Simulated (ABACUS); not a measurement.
# SiS2 (Ibam) in ABACUS: a series of runs

The runs below take SiS2 through single point, relaxation of cell and atoms, with PBEsol.

Everything below comes from runs of ABACUS 3.10.1. Logs are shortened: lines on timing, memory, paths and dates and some standing lists are left out, and cuts for length are marked.

### 1 The crystal as given

The structure is orthorhombic, space group Ibam (No. 72). Conventional cell: a = 5.564 Å, b = 9.545 Å, c = 5.552 Å, α = 90.00°, β = 90.00°, γ = 90.00°. S (site symmetry m) has 2 Si at 2.13 Å as nearest neighbours. Si (site symmetry 222) has 4 S at 2.13 Å as nearest neighbours.

### 2 Single point, PBEsol

run_abacus.py

```python
"""ABACUS run from a structure file: ASE reads it, the script writes STRU, KPT and INPUT."""
import re
import subprocess
from ase.io import read
from ase.units import Bohr

atoms = read("SiS2.cif")
atoms = atoms[(-atoms.numbers).argsort(kind="stable")]  # ABACUS lists atoms element by element
pseudo = {'S': 'S.upf', 'Si': 'Si.upf'}
orbital = {}
magmoms = None
kmesh = [6, 6, 6]
params = {
    'suffix': 'SiS2',
    'calculation': 'scf',
    'basis_type': 'pw',
    'pseudo_dir': './',
    'symmetry': 1,
    'dft_functional': 'pbesol',
    'ecutwfc': 57,
    'pseudo_rcut': 7,
    'nspin': 1,
    'nbands': 26,
    'ks_solver': 'dav',
    'smearing_method': 'fd',
    'smearing_sigma': 0.00367493,
    'scf_thr': 1e-08,
    'scf_nmax': 100,
    'mixing_type': 'broyden',
    'mixing_beta': 0.7,
    'cal_force': 1,
    'cal_stress': 1,
    'out_chg': 1,
    'kpar': 4,
}

symbols = atoms.get_chemical_symbols()
elements = list(dict.fromkeys(symbols))
lines = ["ATOMIC_SPECIES"] + [f"{e} {atoms.get_masses()[symbols.index(e)]:.4f} {pseudo[e]}" for e in elements]
if orbital:
    lines += ["", "NUMERICAL_ORBITAL"] + [orbital[e] for e in elements]
lines += ["", "LATTICE_CONSTANT", f"{1 / Bohr:.10f}", "", "LATTICE_VECTORS"]
lines += [" ".join(f"{x:.10f}" for x in v) for v in atoms.cell]
lines += ["", "ATOMIC_POSITIONS", "Direct"]
for e in elements:
    lines += ["", e, "0.0", str(symbols.count(e))]
    for i, p in enumerate(atoms.get_scaled_positions(wrap=False)):
        if symbols[i] == e:
            mag = "" if magmoms is None else " mag " + " ".join(str(x) for x in (magmoms[i] if isinstance(magmoms[i], list) else [magmoms[i]]))
            lines.append(" ".join(f"{x:.10f}" for x in p) + " 1 1 1" + mag)
open("STRU", "w").write("\n".join(lines) + "\n")
open("KPT", "w").write("K_POINTS\n0\nGamma\n%d %d %d 0 0 0\n" % tuple(kmesh))
open("INPUT", "w").write("INPUT_PARAMETERS\n" + "".join(f"{k:<20s}{v}\n" for k, v in params.items()))

done = subprocess.run(['mpirun', '-np', '4', 'abacus'])
if done.returncode:
    raise SystemExit(done.returncode)
log = open("OUT.SiS2/running_scf.log").read()
print("final energy (eV):", re.findall(r"FINAL_ETOT_IS (\S+)", log))
```

SiS2.cif

```cif
data_SiS2
_cell_length_a 6.18243126
_cell_length_b 6.18243126
_cell_length_c 6.18243126
_cell_angle_alpha 126.51458445
_cell_angle_beta 78.94216778
_cell_angle_gamma 126.63908083
_space_group_name_H-M_alt 'P1'
_space_group_name_Hall 'P 1'
_space_group_IT_number 1
loop_
_space_group_symop_operation_xyz
'x,y,z'
loop_
_atom_site_label
_atom_site_type_symbol
_atom_site_symmetry_multiplicity
_atom_site_Wyckoff_symbol
_atom_site_fract_x
_atom_site_fract_y
_atom_site_fract_z
_atom_site_occupancy
S1 S 1 a 0.3818000000 0.7088000000 0.0906000000 1
S2 S 1 a 0.6182000000 0.2912000000 0.9094000000 1
S3 S 1 a 0.8818000000 0.7912000000 0.6730000000 1
S4 S 1 a 0.1182000000 0.2088000000 0.3270000000 1
Si1 Si 1 a 0.2500000000 0.2500000000 0.0000000000 1
Si2 Si 1 a 0.7500000000 0.7500000000 0.0000000000 1
```

Potentials or basis: PseudoDojo NC SR 0.5 PBE stringent, plane waves.

Command:

```console
> OMP_NUM_THREADS=1 python run_abacus.py > log
```

running log:

```text
ABACUS v3.10.1

               Atomic-orbital Based Ab-initio Computation at UStc

 ------------------------------------------------------------------------------------

 READING GENERAL INFORMATION
                           global_out_dir = OUT.SiS2/
                           global_in_card = INPUT
                               pseudo_dir = ./
                              orbital_dir =
                                    DSIZE = 4
                                    GSIZE = 1

 READING UNITCELL INFORMATION
                                    ntype = 2
                  lattice constant (Bohr) = 1.88973
              lattice constant (Angstrom) = 1

 READING ATOM TYPE 1
                               atom label = S
                      L=0, number of zeta = 1
                      L=1, number of zeta = 1
                      L=2, number of zeta = 1
             number of atom for this type = 4

 READING ATOM TYPE 2
                               atom label = Si
                      L=0, number of zeta = 1
                      L=1, number of zeta = 1
                      L=2, number of zeta = 1
             number of atom for this type = 2

                        TOTAL ATOM NUMBER = 6
DIRECT COORDINATES
    atom                   x                   y                   z     mag                  vx                  vy                  vz
taud_S1            0.3818000000        0.7088000000        0.0906000000  0.0000        0.0000000000        0.0000000000        0.0000000000
taud_S2            0.6182000000        0.2912000000        0.9094000000  0.0000        0.0000000000        0.0000000000        0.0000000000
taud_S3            0.8818000000        0.7912000000        0.6730000000  0.0000        0.0000000000        0.0000000000        0.0000000000
taud_S4            0.1182000000        0.2088000000        0.3270000000  0.0000        0.0000000000        0.0000000000        0.0000000000
taud_Si1            0.2500000000        0.2500000000        0.0000000000  0.0000        0.0000000000        0.0000000000        0.0000000000
taud_Si2            0.7500000000        0.7500000000        0.0000000000  0.0000        0.0000000000        0.0000000000        0.0000000000

                          Volume (Bohr^3) = 994.899
                             Volume (A^3) = 147.429

 Lattice vectors: (Cartesian coordinate: in unit of a_0)
             +6.18243                  +0                  +0
              -3.6895            +4.96085                  +0
             +1.18579            -3.70268            +4.80692
 Reciprocal vectors: (Cartesian coordinate: in unit of 2 pi/a_0)
            +0.161749           +0.120296          +0.0527613
                   -0           +0.201578           +0.155272
                   +0                  -0           +0.208033
 The esolver type has been set to : ksdft_pw

                PAO radial cut off (Bohr) = 7

 Read in pseudopotential file is S.upf
                     pseudopotential type = NC
          exchange-correlation functional = PBE
                 nonlocal core correction = 1
                        valence electrons = 6
                                     lmax = 2
                           number of zeta = 2
                     number of projectors = 6
                           L of projector = 0
                           L of projector = 0
                           L of projector = 1
                           L of projector = 1
                           L of projector = 2
                           L of projector = 2
 XC functional updated to : pbesol
          exchange-correlation functional = PBESOL
                PAO radial cut off (Bohr) = 7

 Read in pseudopotential file is Si.upf
                     pseudopotential type = NC
          exchange-correlation functional = PBE
                 nonlocal core correction = 1
                        valence electrons = 4
                                     lmax = 2
                           number of zeta = 2
                     number of projectors = 6
                           L of projector = 0
                           L of projector = 0
                           L of projector = 1
                           L of projector = 1
                           L of projector = 2
                           L of projector = 2
 XC functional updated to : pbesol
          exchange-correlation functional = PBESOL
     initial pseudo atomic orbital number = 24

 SETUP THE ELECTRONS NUMBER
             electron number of element S = 6
       total electron number of element S = 24
            electron number of element Si = 4
      total electron number of element Si = 8
            AUTOSET number of electrons:  = 32
                           occupied bands = 16
                                   NBANDS = 26
                                   NLOCAL = 54

 SETUP THE PLANE WAVE BASIS
[... 77 lines left out ...]
                                   nkstot = 216
                       right hand lattice = 1
(for reciprocal lattice: )
                             BRAVAIS TYPE = 10
                     BRAVAIS LATTICE NAME = 10. Orthorhombic F (face-centered)
                                    ibrav = 10
                       right hand lattice = 1
(for k-lattice: )
                             BRAVAIS TYPE = 10
                     BRAVAIS LATTICE NAME = 10. Orthorhombic F (face-centered)
                                    ibrav = 10
                       right hand lattice = 1
                        ROTATION MATRICES = 8
                               nkstot_ibz = 46
K-POINTS REDUCTION ACCORDING TO SYMMETRY
     IBZ    DIRECT_X    DIRECT_Y    DIRECT_Z  WEIGHT  ibz2bz
       1  0.00000000  0.00000000  0.00000000  0.0046       0
       2  0.00000000 -0.16666667  0.16666667  0.0185       1
       3  0.00000000 -0.33333333  0.33333333  0.0185       2
       4  0.00000000  0.50000000  0.50000000  0.0093       3
       5 -0.16666667  0.00000000  0.16666667  0.0185       6
       6 -0.16666667 -0.16666667  0.33333333  0.0370       7
[... 22 lines left out ...]
      29  0.50000000  0.33333333  0.33333333  0.0370      58
      30  0.50000000  0.16666667  0.50000000  0.0185      59
[... 16 further k points ...]

                               nkstot now = 46
[... K-POINTS DIRECT COORDINATES: 46 rows ...]

           k-point number in this process = 12
       minimum distributed K point number = 11
[... stars of the k points ...]

[... K-POINTS CARTESIAN COORDINATES: 12 rows ...]

[... K-POINTS DIRECT COORDINATES: 12 rows ...]

 SETUP PLANE WAVES FOR WAVE FUNCTIONS
     energy cutoff for wavefunc (unit:Ry) = 57
              fft grid for wave functions = [ 60, 60, 60 ]
                    number of plane waves = 9403
                         number of sticks = 591

 PARALLEL PW FOR WAVE FUNCTIONS
     PROC   COLUMNS(POT)             PW
        1            591           9403
 --------------- sum -------------------
        1            591           9403

 SETUP NONLOCAL PSEUDOPOTENTIALS IN PLANE WAVE BASIS
 S non-local projectors:
 projector 1 L=0
 projector 2 L=0
 projector 3 L=1
 projector 4 L=1
 projector 5 L=2
 projector 6 L=2
 Si non-local projectors:
 projector 1 L=0
 projector 2 L=0
 projector 3 L=1
 projector 4 L=1
 projector 5 L=2
 projector 6 L=2
      TOTAL NUMBER OF NONLOCAL PROJECTORS = 108

 Init Non-Local PseudoPotential table :
 Init Non-Local-Pseudopotential done.

                                     npwx = 7243

 Make real space PAO into reciprocal space.
       max mesh points in Pseudopotential = 701
     dq(describe PAO in reciprocal space) = 0.01
                                    max q = 910

 number of pseudo atomic orbitals for S is 2
WARNING: norm of atomic wavefunction # 1 of atomic type S is 0.999996, renormalized
WARNING: norm of atomic wavefunction # 2 of atomic type S is 0.999693, renormalized

 number of pseudo atomic orbitals for Si is 2
WARNING: norm of atomic wavefunction # 1 of atomic type Si is 0.999875, renormalized
WARNING: norm of atomic wavefunction # 2 of atomic type Si is 0.996128, renormalized

 -------------------------------------------
 SELF-CONSISTENT
 -------------------------------------------
                                 init_chg = atomic

 PW ALGORITHM --------------- ION=   1  ELEC=   1--------------------------------

 Notice: Threshold on eigenvalues was too large.
 hsover_error=0.32 > DRHO=0.199718
 Origin diag ethr = 0.01
 New diag ethr = 0.000624118

 Density error is 0.201686438296
                          Error Threshold = 0.000624118298301
----------------------------------------------------------
     Energy           Rydberg                 eV
----------------------------------------------------------
 E_KohnSham     -104.9230185122      -1427.5509031250
 E_Harris       -103.0489444466      -1402.0528173595
 E_Fermi        0.3267925070         4.4462401589
----------------------------------------------------------
[... 63 lines left out ...]
 Density error is 8.14662143048e-09
                          Error Threshold = 8.50513407364e-10
----------------------------------------------------------
     Energy           Rydberg                 eV
----------------------------------------------------------
 E_KohnSham     -104.9528470403      -1427.9567410705
 E_KS(sigma->0) -104.9528470403      -1427.9567410704
 E_Harris       -104.9524750234      -1427.9516795212
 E_band         -6.1040210043        -83.0494663699
 E_one_elec     -15.4691541042       -210.4686390577
 E_Hartree      20.0803169493        273.2067281567
 E_xc           -31.1181010587       -423.3834853388
 E_Ewald        -78.4459088266       -1067.3113448306
 E_entropy(-TS) -0.0000000000        -0.0000000000
 E_descf        0.0000000000         0.0000000000
 E_exx          0.0000000000         0.0000000000
 E_Fermi        0.2969611429         4.0403636279
----------------------------------------------------------

 charge density convergence is achieved
 final etot is -1427.9567411 eV
 EFERMI = 4.0403636279 eV

 STATE ENERGY(eV) AND OCCUPATIONS    NSPIN == 1
 1/12 kpoint (Cartesian) = 0.0000 0.0000 0.0000 (7197 pws)
       1       -11.7414     0.00925926
       2       -9.61743     0.00925926
       3       -9.03547     0.00925926
       4       -8.88533     0.00925926
       5       -4.68115     0.00925926
       6       -3.02994     0.00925926
[... 158 lines left out ...]
      25        10.2078    1.99555e-55
      26        10.4645    1.17482e-57

[... levels at 6 further k points ...]

------------------------------------------------------------------------------------------
 TOTAL-FORCE (eV/Angstrom)
------------------------------------------------------------------------------------------
                        S1        -0.2421934766         0.1217071537         0.0719178217
                        S2         0.2421934766        -0.1217071537        -0.0719178217
                        S3        -0.0634264149         0.0318730650        -0.2712999853
                        S4         0.0634264149        -0.0318730650         0.2712999853
                       Si1         0.0000000000         0.0000000000         0.0000000000
                       Si2         0.0000000000         0.0000000000         0.0000000000
------------------------------------------------------------------------------------------

----------------------------------------------------------------
 TOTAL-STRESS (KBAR)
----------------------------------------------------------------
        11.8425375138        -2.2212397024        -0.6026443275
        -2.2212397024         8.5385572953         0.3028410468
        -0.6026443275         0.3028410468        13.7226256304
----------------------------------------------------------------
 TOTAL-PRESSURE: 11.367907 KBAR

 --------------------------------------------
 !FINAL_ETOT_IS -1427.9567410704571557 eV
 --------------------------------------------
```

It took 43 s on 4 MPI ranks of Intel Xeon 6975P-C (Granite Rapids), shared host; peak memory 0.72 GiB.

What came out:

* Free energy: -1427.9567 eV
* Pressure: 1.1 GPa
* Largest force: 0.280 eV/Å
* Band gap on the k mesh: 2.75 eV, indirect (least direct gap 3.00 eV)

Forces in eV/Å, atoms in the order of the input:
```
S   -0.242  0.122  0.072
S    0.242 -0.122 -0.072
S   -0.063  0.032 -0.271
S    0.063 -0.032  0.271
Si   0.000  0.000  0.000
Si   0.000  0.000  0.000
```

Stress tensor (GPa, compression positive):
```
 1.18 -0.22 -0.06
-0.22  0.85  0.03
-0.06  0.03  1.37
```

Levels at points of the mesh, in eV from the valence-band top:
```tsv
k point	band 14	band 15	band 16	band 17	band 18	band 19
(0.00, 0.00, 0.00)	-0.78	-0.70	-0.56	3.41	3.83	3.92
(0.00, 0.50, 0.50)	-1.24	-0.75	-0.75	3.36	3.36	4.84
(0.50, 0.00, 0.50)	-1.01	-0.61	-0.61	3.25	3.25	4.51
(0.50, 0.50, 0.00)	-1.31	-1.01	-0.03	3.94	4.58	4.73
(0.50, 0.50, 0.50)	-1.99	-1.46	-0.25	2.75	3.82	4.08
```

Caveat: the potentials were made for another functional, which shifts forces and pressure. A k mesh can miss the band edges.

### 3 Relaxation of cell and atoms, PBEsol, target pressure 1 GPa, at which the enthalpy is minimised

INPUT

```
INPUT_PARAMETERS
suffix              SiS2
calculation         cell-relax
basis_type          pw
pseudo_dir          ./
symmetry            1
dft_functional      pbesol
ecutwfc             57
pseudo_rcut         7
nspin               1
nbands              20
ks_solver           dav
smearing_method     fd
smearing_sigma      0.00367493
scf_thr             1e-08
scf_nmax            100
mixing_type         broyden
mixing_beta         0.7
cal_force           1
cal_stress          1
relax_nmax          60
force_thr_ev        0.02
relax_method        cg
out_stru            1
stress_thr          1
press1              10
press2              10
press3              10
kpar                4
```

STRU

```
ATOMIC_SPECIES
S 32.0600 S.upf
Si 28.0850 Si.upf

LATTICE_CONSTANT
1.8897261246

LATTICE_VECTORS
-2.7820000000 4.7725000000 2.7760000000
2.7820000000 -4.7725000000 2.7760000000
2.7820000000 4.7725000000 -2.7760000000

ATOMIC_POSITIONS
Direct

S
0.0
4
0.3818000000 0.7088000000 0.0906000000 1 1 1
0.6182000000 0.2912000000 0.9094000000 1 1 1
0.8818000000 0.7912000000 0.6730000000 1 1 1
0.1182000000 0.2088000000 0.3270000000 1 1 1

Si
0.0
2
0.2500000000 0.2500000000 0.0000000000 1 1 1
0.7500000000 0.7500000000 0.0000000000 1 1 1
```

KPT

```
K_POINTS
0
Gamma
6 6 6 0 0 0
```

Potentials or basis: PseudoDojo NC SR 0.5 PBE stringent, plane waves.

Command:

```console
> OMP_NUM_THREADS=1 mpirun -np 4 abacus > log
```

Run time: 9.3 min. Hardware: 4 MPI ranks of Intel Xeon 6975P-C (Granite Rapids), shared host; peak memory 0.68 GiB.

The run converged. Its results:

```
Free energy                                            : -1427.9355 eV
Relaxed volume                                         : 23.25 Å³/atom
Relaxed cell                                           : a = 6.039 Å, b = 6.039 Å, c = 6.039 Å, α = 126.10°, β = 80.05°, γ = 125.70°
Space group after relaxing (to 0.05 Å)                 : Ibam (No. 72)
Energy change on relaxing (the enthalpy is what falls) : +3.5 meV/atom
Ionic steps                                            : 26
Pressure after relaxing                                : 1.0 GPa
Largest force after relaxing                           : 0.014 eV/Å
Band gap on the k mesh                                 : 2.53 eV, indirect (least direct gap 2.82 eV)
```

Forces on the atoms (eV/Å):
```
S    0.010 -0.009  0.000
S   -0.010  0.009  0.000
S   -0.010 -0.009  0.000
S    0.010  0.009  0.000
Si   0.000  0.000  0.000
Si   0.000  0.000  0.000
```

Stress tensor (GPa, compression positive):
```
1.01 0.00 0.00
0.00 0.91 0.00
0.00 0.00 1.01
```

The path:
```csv
step,energy change (eV),largest force (eV/Å),pressure (GPa),volume (Å³)
1,0.0000,0.2787,1.14,147.43
2,-0.0084,0.0717,0.04,147.90
3,-0.0087,0.0154,0.22,147.82
4,-0.0079,0.0171,0.29,147.36
5,-0.0032,0.0238,0.53,146.00
6,-0.0018,0.0435,0.77,145.51
7,0.0014,0.1338,1.10,144.85
8,0.0015,0.1218,1.04,144.53
9,0.0040,0.0999,0.85,143.58
10,0.0050,0.0579,0.78,143.11
11,0.0109,0.0576,0.60,141.70
12,0.0121,0.0458,0.68,141.44
13,0.0160,0.0065,0.92,140.65
14,0.0160,0.0028,0.93,140.63
15,0.0161,0.0199,0.96,140.55
16,0.0162,0.0157,0.95,140.52
17,0.0166,0.0091,0.91,140.42
18,0.0170,0.0172,0.94,140.33
19,0.0186,0.0407,1.04,140.05
20,0.0181,0.0097,0.92,140.11
21,0.0181,0.0106,0.92,140.11
22,0.0184,0.0105,0.93,140.04
23,0.0196,0.0149,0.96,139.82
24,0.0199,0.0119,0.96,139.77
25,0.0207,0.0101,0.95,139.62
26,0.0212,0.0137,0.98,139.53
```

Final structure:
```
S Si
1.0
    -2.73710    4.62462    2.75568
     2.73710   -4.62462    2.75568
     2.73710    4.62462   -2.75568
S Si
4 2
Cartesian
  1.1821 -1.1311 2.7557
  1.5550 5.7557 0.0000
  1.5550 3.4935 2.7557
  1.1821 1.1311 0.0000
  0.0000 0.0000 1.3778
  0.0000 0.0000 4.1335
```

Levels at points of the mesh, in eV from the valence-band top:
```tsv
k point	band 13	band 14	band 15	band 16	band 17	band 18	band 19	band 20
(0.00, 0.00, 0.00)	-1.55	-0.71	-0.69	-0.59	3.16	3.76	3.87	5.60
(0.00, 0.50, 0.50)	-1.31	-1.31	-0.72	-0.72	3.36	3.36	4.94	4.94
(0.50, 0.00, 0.50)	-1.03	-1.03	-0.55	-0.55	3.18	3.18	4.51	4.51
(0.50, 0.50, 0.00)	-1.94	-1.27	-1.00	-0.05	3.88	4.55	4.74	4.78
(0.50, 0.50, 0.50)	-2.09	-2.00	-1.51	-0.28	2.53	3.61	3.83	5.02
```

Caveat: there are fewer bands than atomic start orbitals, so a level may be missed at k points of high symmetry; the potentials were made for another functional, which shifts forces and pressure. A k mesh can miss the band edges.
